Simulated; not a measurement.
**ZrTiN2: equation of state with PBEsol**

ZrTiN2:

```xyz
4
Lattice="3.1587 0.0000 0.0000 0.0000 3.1587 0.0000 0.0000 0.0000 4.4597" Properties=species:S:1:pos:R:3 pbc="T T T"
Zr    0.0000    0.0000    0.0000
Ti    1.5794    1.5794    2.2298
N     1.5794    1.5794    0.0000
N     0.0000    0.0000    2.2298
```

The cell comes from a database or a generator and needn't be the stable form of this composition.

| Property | Result |
| --- | --- |
| Program | unnamed code |
| Task | equation of state |
| Functional | PBEsol |
| Potentials or basis | built-in PAW |
| Cutoff | 420 eV |
| Density cutoff | 1680 eV |
| k mesh | 8 × 8 × 6 |
| Occupations | fermi-dirac, width 0.05 eV |
| Spin | no spin polarisation |

| Item | Value |
| --- | --- |
| Equilibrium volume | 10.70 Å³/atom |
| Bulk modulus at fixed shape and positions | 276 GPa |
| Pressure derivative of the bulk modulus | 4.3 |

Energy against volume, from the lowest point:
| volume (Å³/atom) | energy (meV/atom) |
| --- | --- |
| 10.457 | 4.78 |
| 10.679 | 0.00 |
| 10.902 | 3.27 |
| 11.124 | 13.72 |
| 11.347 | 30.66 |
| 11.569 | 53.38 |
| 11.792 | 81.28 |

All runs of the series together: 26 s on 2 threads of AMD EPYC 7R43 64-Core Processor (Zen 3) (shared host).

Caveat: the cell was scaled at fixed shape and fractional positions, which overstates the stiffness of a crystal with free parameters, most of all of layers and chains.
